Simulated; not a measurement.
Runs of the program on LiBr. Symmetry: Fm-3m, No. 225, cubic system. Conventional cell: a = 5.501 Å, b = 5.501 Å, c = 5.501 Å, α = 90.00°, β = 90.00°, γ = 90.00°. Br (site symmetry m-3m) has 6 Li at 2.75 Å as nearest neighbours. Li (site symmetry m-3m) has 6 Br at 2.75 Å as nearest neighbours.

```csv
task,level,potentials or basis,k mesh,cutoff (eV),smearing,basis error allowed,gap on the mesh (eV),pressure (GPa),V0 of scaled cells (Å³/atom),B0 (GPa)
phonons,PBE,"all-electron LAPW, scalar-relativistic",8 × 8 × 8,153,fermi-dirac 0.05 eV,0.001 eV/atom,4.94,-,-,-
single point,PBE,"all-electron LAPW, scalar-relativistic",5 × 5 × 5,142,fermi-dirac 0.03 eV,0.001 eV/atom,4.94,(a),-,-
single point,PBE0,all-electron PAW datasets made for the crystal,6 × 6 × 6,200,fermi-dirac 0.05 eV,-,6.84,-0.5,-,-
dielectric tensor,PBE,all-electron PAW datasets made for the crystal,8 × 8 × 8,200,fixed,-,4.94,-,-,-
equation of state,r2SCAN,"all-electron LAPW, scalar-relativistic",8 × 8 × 8,-,fermi-dirac 0.05 eV,0.001 eV/atom,-,-,20.56,(c)
single point,PBE,all-electron PAW datasets made for the crystal,6 × 6 × 6,180,fermi-dirac 0.05 eV,-,4.94,0.1,-,-
equation of state,PBEsol,"all-electron LAPW, scalar-relativistic",8 × 8 × 8,-,fermi-dirac 0.05 eV,0.001 eV/atom,-,-,19.79,(b)
```

Alike in all rows: no spin polarisation; cell as given.

Task: Estimate the missing entries.

Result: (a) 0.2; (b) 29; (c) 28.

A k mesh can miss the band edges, and the runs leave out spin-orbit coupling on Br.

The runs don't all hold the same shells in valence.

Timing: 7 timed runs behind this took 1.1 to 22 s of wall time each (median 11 s), on one thread of Arm Neoverse V1 or Intel Xeon Platinum 8488C (Sapphire Rapids). Among them: PBE single point (2 runs, 2 atoms), 1.1 to 1.9 s each; PBE phonon run, 11 s; PBEsol equation of state (2 atoms), 15 s; r2SCAN equation of state (2 atoms), 21 s; PBE0 single point (2 atoms), 22 s. The times give a sense of scale, and aren't a controlled comparison. The hosts were shared with other jobs. The program was a development build.
